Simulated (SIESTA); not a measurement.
The system is InP.

```
In P
1.0
     0.00000    2.93050    2.93050
     2.93050    0.00000    2.93050
     2.93050    2.93050    0.00000
In P
1 1
Cartesian
  -0.0592 -0.0125 -0.0019
  4.4281 4.4563 4.3997
```

The cell isn't the ideal one: atoms moved at random, drawn with an rms of 0.05 Å.

| Property | Result |
| --- | --- |
| Program | SIESTA 5.4.2 |
| Task | relaxation of the atoms |
| Functional | optB88-vdW |
| Potentials or basis | SG15 1.2 NC or PseudoDojo by element (PBE files) |
| Basis | SZP (energy shift 0.002 Ry) |
| Grid cutoff | 500 Ry |
| Energy shift | 0.002 Ry |
| k mesh | 8 × 8 × 8 |
| Occupations | fermi-dirac, width 0.05 eV |
| Spin | no spin polarisation |

At the start: volume 25.17 Å³/atom.

Q: Where does the relaxation end?

A: Over 5 steps the energy falls by 33.7 meV/atom; space group F-43m (No. 216, to 0.05 Å).

The path:
```csv
step,energy change (eV),largest force (eV/Å)
1,0.0000,1.1776
2,-0.0442,0.6589
3,-0.0664,0.1379
4,-0.0673,0.0420
5,-0.0673,0.0123
```

Final structure:
```
CELL_PARAMETERS angstrom
0.00000 2.93050 2.93050
2.93050 0.00000 2.93050
2.93050 2.93050 0.00000
ATOMIC_POSITIONS crystal
In 0.00665 0.99382 0.00154
P 0.75650 0.74370 0.75179
```

Caveat: the potentials were made for another functional, which shifts forces and pressure; the basis of atomic orbitals isn't converged, which shifts pressures, moduli and gaps.

Cost: the optB88-vdW relaxation behind this (2 atoms in its input) took 2.5 min (wall time) on one thread of Arm Neoverse V1. Command: `siesta < InP.fdf > InP.out 2>&1`. The host was shared with other jobs.
